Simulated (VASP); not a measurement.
TiRh:

```
Rh Ti
1.0
     2.98800    0.00000    0.00000
     0.00000    2.98800    0.00000
     0.00000    0.00000    3.35000
Rh Ti
1 1
Direct
  0.00000 0.00000 0.00000
  0.50000 0.50000 0.50000
```

```yaml
Program: VASP 6.6.1
Task: single point
Functional: PBEsol
Potentials_or_basis: VASP PAW PBE potentials, release 64 (Rh_pv, Ti_sv)
Cutoff: 520 eV
k_mesh: 9 × 9 × 8
Occupations: fermi-dirac, width 0.05 eV
Spin: no spin polarisation
```

On this cell: pressure -6.8 GPa; largest force under 0.003 eV/Å; band gap on the k mesh none (metal or under the smearing width).

The same run follows on a disturbed copy (atoms moved at random, drawn with an rms of 0.05 Å):

```
CELL_PARAMETERS angstrom
2.98800 0.00000 0.00000
0.00000 2.98800 0.00000
0.00000 0.00000 3.35000
ATOMIC_POSITIONS crystal
Rh 0.99333 0.00013 0.00863
Ti 0.48819 0.50090 0.50897
```

Problem. What changes?

Solution. The energy (extrapolated to zero smearing) moves by +0.2 meV/atom; pressure -6.7 GPa; largest force 0.057 eV/Å; band gap on the k mesh none (metal or under the smearing width).

Forces in eV/Å, atoms in the order of the input:
```
Rh  -0.056  0.008  0.005
Ti   0.056 -0.008 -0.005
```

Stress tensor (GPa, compression positive):
```
-7.75  0.00  0.00
 0.00 -7.73  0.00
 0.00  0.00 -4.77
```

Caveats: the PAW data sets were made with another functional, which shifts forces and pressure a little.

Of two timed runs behind this (PBEsol single point; inputs of 2 atoms), the shorter took 52 s of wall time and the longer 3.5 min, on one MPI rank of Intel Xeon Platinum 8175M (Skylake/Cascade Lake). Launch command: `mpirun -np 1 vasp_std > vasp.out`. The hosts were shared with other jobs.
